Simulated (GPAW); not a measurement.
# Ni (Fm-3m) in GPAW: a series of runs, part 2 of 2

GPAW 26.7.0. Earlier steps stand in the parts before.

## (5) Equation of state, PBEsol+D3, collinear spin, ferromagnetic start

Contents of run.py:

```python
from ase.calculators.mixing import SumCalculator
from ase.eos import EquationOfState
from ase.io import Trajectory, read
from ase.units import GPa
from dftd3.ase import DFTD3
from gpaw import GPAW, PW, setup_paths

setup_paths.insert(0, '.')

atoms = read('Ni.cif')
atoms.set_initial_magnetic_moments([1.0])

traj = Trajectory('eos.traj', 'w')
volumes, energies = [], []
for x in [0.94, 0.96, 0.98, 1.0, 1.02, 1.04, 1.06]:
    a = atoms.copy()
    a.set_cell(atoms.cell * x**(1 / 3), scale_atoms=True)
    calc = GPAW(mode=PW(600),
                xc='PBEsol',
                kpts={'size': (11, 11, 11), 'gamma': True},
                occupations={'name': 'fermi-dirac', 'width': 0.05},
                nbands=17,
                convergence={'density': 1e-05, 'energy': 1e-05},
                maxiter=150,
                txt=f'eos-{x:.2f}.txt')
    a.calc = SumCalculator([calc, DFTD3(method='pbesol', damping='d3zero')])
    energies.append(a.get_potential_energy())
    volumes.append(a.get_volume())
    p = -a.get_stress()[:3].mean() / GPa
    calc.write(f'eos-{x:.2f}.gpw')
    traj.write(a)
    print(f'{x:.2f} {volumes[-1]:10.4f} A^3 {energies[-1]:14.6f} eV {p:9.3f} GPa', flush=True)

v0, e0, B = EquationOfState(volumes, energies, eos='birchmurnaghan').fit()
print(f'V0 = {v0:.4f} A^3, E0 = {e0:.6f} eV, B0 = {B / GPa:.2f} GPa')
```

Contents of Ni.cif:

```cif
data_Ni
_cell_length_a 2.45729921
_cell_length_b 2.45729921
_cell_length_c 2.45729921
_cell_angle_alpha 60.00000000
_cell_angle_beta 60.00000000
_cell_angle_gamma 60.00000000
_space_group_name_H-M_alt 'P1'
_space_group_name_Hall 'P 1'
_space_group_IT_number 1
loop_
_space_group_symop_operation_xyz
'x,y,z'
loop_
_atom_site_label
_atom_site_type_symbol
_atom_site_symmetry_multiplicity
_atom_site_Wyckoff_symbol
_atom_site_fract_x
_atom_site_fract_y
_atom_site_fract_z
_atom_site_occupancy
Ni1 Ni 1 a 0.0000000000 0.0000000000 0.0000000000 1
```

Potentials or basis: PAW data sets generated in the run's folder for this functional, pw.

Run with:

```console
$ gpaw-setup -f PBEsol Ni
$ OMP_NUM_THREADS=1 python run.py
```

Output:

```text
__  _  _
 | _ |_)|_||  |
 |__||  | ||/\| - 26.7.0

Input parameters:
  mode=PW(ecut=600.0),
  convergence={'density': 1e-05, 'energy': 1e-05},
  kpts=MonkhorstPack(size=(11, 11, 11), gamma=True),
  maxiter=150,
  nbands=17,
  occupations=Occupations(name='fermi-dirac', width=0.05),
  xc=XC(name='PBEsol')

Diagonalizing LCAO Hamiltonian
Converting LCAO to pw mode

       Ni

Atoms  # Å, Bohr magnetons
|   | symbol |        x |        y |        z |    initial magnetic moments |
|---|--------|----------|----------|----------|-----------------------------|
| 0 |     Ni | 0.000000 | 0.000000 | 0.000000 | ( 0.0000,  0.0000,  1.0000) |

Unit cell  # Å
| periodic |        x |        y |        z |  lengths |    angles |
|----------|----------|----------|----------|----------|-----------|
|      yes | 2.407136 | 0.000000 | 0.000000 | 2.407136 | 60.000000 |
|      yes | 1.203568 | 2.084641 | 0.000000 | 2.407136 | 60.000000 |
|      yes | 1.203568 | 0.694880 | 1.965418 | 2.407136 | 60.000000 |

Number of symmetries: 48
Symmetry operations  # r_c * U_cc + t_c -> r_c
|    | kind |            matrix            |
|----|------|------------------------------|
|  0 |  σ   |  1, 0, 0,  1, 0,-1,  1,-1, 0 |
|  1 |  C2  |  1, 0, 0,  1,-1, 0,  1, 0,-1 |
|  2 |  E   |  1, 0, 0,  0, 1, 0,  0, 0, 1 |
|  3 |  σ   |  1, 0, 0,  0, 0, 1,  0, 1, 0 |
|  4 |  C4  |  1, 0,-1,  1, 0, 0,  1,-1, 0 |
|  5 |  S6  |  1, 0,-1,  1,-1, 0,  1, 0, 0 |
|  6 |  σ   |  1, 0,-1,  0, 1,-1,  0, 0,-1 |
|  7 |  C3  |  1, 0,-1,  0, 0,-1,  0, 1,-1 |
|  8 |  S6  |  1,-1, 0,  1, 0, 0,  1, 0,-1 |
|  9 |  C4  |  1,-1, 0,  1, 0,-1,  1, 0, 0 |
| 10 |  C3  |  1,-1, 0,  0,-1, 1,  0,-1, 0 |
| 11 |  σ   |  1,-1, 0,  0,-1, 0,  0,-1, 1 |
| 12 |  σ   |  0, 1, 0,  1, 0, 0,  0, 0, 1 |
| 13 |  C4  |  0, 1, 0,  0, 1,-1, -1, 1, 0 |
| 14 |  C3  |  0, 1, 0,  0, 0, 1,  1, 0, 0 |
| 15 |  S6  |  0, 1, 0, -1, 1, 0,  0, 1,-1 |
| 16 |  C2  |  0, 1,-1,  1, 0,-1,  0, 0,-1 |
| 17 |  σ   |  0, 1,-1,  0, 1, 0, -1, 1, 0 |
| 18 |  S4  |  0, 1,-1,  0, 0,-1,  1, 0,-1 |
| 19 |  C4  |  0, 1,-1, -1, 1, 0,  0, 1, 0 |
| 20 |  C3  |  0, 0, 1,  1, 0, 0,  0, 1, 0 |
| 21 |  σ   |  0, 0, 1,  0, 1, 0,  1, 0, 0 |
| 22 |  S6  |  0, 0, 1,  0,-1, 1, -1, 0, 1 |
| 23 |  C4  |  0, 0, 1, -1, 0, 1,  0,-1, 1 |
| 24 |  S4  |  0, 0,-1,  1, 0,-1,  0, 1,-1 |
| 25 |  C3  |  0, 0,-1,  0, 1,-1,  1, 0,-1 |
| 26 |  C2  |  0, 0,-1,  0,-1, 0, -1, 0, 0 |
| 27 |  S6  |  0, 0,-1, -1, 0, 0,  0,-1, 0 |
| 28 |  S4  |  0,-1, 1,  1,-1, 0,  0,-1, 0 |
| 29 |  C4  |  0,-1, 1,  0, 0, 1, -1, 0, 1 |
[... 87 lines left out ...]
    |    d |        |      18.310 |    1.138 |

    Using partial waves for Ni as LCAO basis

Reference energy: -41332.588830  # eV

eigensolver:
  PPCG
  Converge bands: occupied
  niter=2

density mixing:
  MSR1-Mixer
  Pratt-step length: 0.05
  Maximum mixing coefficient: 0.75
  Old densities: 10
  SVD Regularization: 0.005
  Good broyden scale: 1.0
  Trust region scale: 1.0
  Backstep threshold: 4.0
  History deletion threshold: 6.0
  Fourier metric: weight=20.0, sigma=0.015

occupation numbers:
  Fermi-Dirac:
    width: 0.0500  # eV

poisson solver:
  ecut: 4800.0  # eV

xc functional:
  name: PBEsol with 2 nearest neighbor stencil

convergence criteria:
- Maximum integral of absolute [dens]ity change: 1e-05 electrons / valence electron
- Maximum [total energy] change in last 3 cyles: 1e-05 eV / valence electron
- Maximum integral of absolute [eigenst]ate change: 4e-08 eV^2 / valence electron
maximum number of iterations: 150

SCF iterations
|iter     | |      energy | eigst |  dens |  magmom |
|---------|-|-------------|-------|-------|---------|
|iter:   1| |   -7.763117 | -0.02 |       |  +1.0008|
|iter:   2| |   -7.776472 | -3.22 | -1.48 |  +0.9828|
|iter:   3| |   -7.907057 | -2.49 | -1.50 |  +0.6899|
|iter:   4| |   -7.916553 | -3.28 | -2.06 |  +0.5689|
|iter:   5| |   -7.916630 | -5.26 | -3.07 |  +0.5707|
|iter:   6| |   -7.916618c| -6.16 | -3.27 |  +0.5731|
|iter:   7| |   -7.916629c| -7.62c| -3.71 |  +0.5703|
|iter:   8| |   -7.916627c| -7.78c| -3.82 |  +0.5711|
|iter:   9| |   -7.916627c| -8.68c| -4.44 |  +0.5713|
|iter:  10| |   -7.916627c| -8.38c| -5.00c|  +0.5713|

Converged in 10 steps
Energy contributions relative to reference atoms: (reference = -41332.588830)

Energy contributions:
  Kinetic:           8.586883
  Coulomb:          -5.921696
  Zero:              0.058591
  External:          0.000000
  Xc:              -10.634589
  Entropy:          -0.011633
  Spinorbit:         0.000000
  ----------------------------
  Free energy:      -7.922444
  Extrapolated:     -7.916627

dipole moment: (-9.920356, -5.727520, -4.049968)  # |e|*Ang

Total magnetic moment: (0.000000, 0.000000, 0.571268)

Local magnetic moments
|        x |        y |        z |
|----------|----------|----------|
| 0.000000 | 0.000000 | 0.600348 |  # Ni   0

Fermi level: 9.746
Eigenvalues  # (at kpt = [0.000, 0.000, 0.000])
| band index |      eig [eV] | occ [0-1] |      eig [eV] | occ [0-1] |
|------------|---------------|-----------|---------------|-----------|
|          0 |       -54.159 |     1.000 |       -53.412 |     1.000 |
|          1 |       -54.159 |     1.000 |       -53.412 |     1.000 |
|          2 |       -54.159 |     1.000 |       -53.412 |     1.000 |
|          3 |        -0.204 |     1.000 |        -0.222 |     1.000 |
|          4 |         7.020 |     1.000 |         7.690 |     1.000 |
|          5 |         7.020 |     1.000 |         7.690 |     1.000 |
[... 9 lines left out ...]
|         15 |        41.484 |     0.000 |        41.628 |     0.000 |
|         16 |        44.721 |     0.000 |        44.606 |     0.000 |

No gap
No difference between direct/indirect transitions

Stress tensor  # eV/Ang^3
|         x |         y |         z |
|-----------|-----------|-----------|
| -0.108267 |  0.000000 |  0.000000 |
|  0.000000 | -0.108267 |  0.000000 |
|  0.000000 |  0.000000 | -0.108267 |

# Writing to eos-0.94.gpw (mode='')
```

Hardware: 1 thread of Arm Neoverse V1, shared host.

Results:

| Item | Value |
| --- | --- |
| Equilibrium volume | 10.23 Å³/atom |
| Bulk modulus | 252 GPa |
| Pressure derivative of the bulk modulus | 5.1 |

Energy against volume, from the lowest point:
```
volume (Å³/atom)  energy (meV/atom)
           9.862              10.73
          10.072               1.66
          10.282               0.00
          10.492               4.89
          10.702              15.57
          10.912              31.37
          11.122              51.63
```

## (6) Summary

| level | potentials or basis | eigensolver | V0 of scaled cells (Å³/atom) | B0 (GPa) |
| --- | --- | --- | --- | --- |
| RPBE+D3(BJ) | the program's PAW data sets (release 1.2.1) made for this functional, pw | - | - | - |
| OLYP+D3 | PAW data sets generated in the run's folder for this functional, pw | davidson | 10.04 | 239 |
| PBEsol+D4 | PAW data sets generated in the run's folder for this functional, pw | - | 10.35 | 247 |
| PBEsol+D3 | PAW data sets generated in the run's folder for this functional, pw | - | 10.23 | 252 |

Alike in all rows: task equation of state; spin collinear, ferromagnetic start; cell as given; k mesh 11 × 11 × 11; cutoff (eV) 600; smearing fermi-dirac 0.05 eV.

Caveats: the minimum lies near or beyond the end of the volumes run (some runs).

Absolute energies hang on the potentials; compare differences alone.
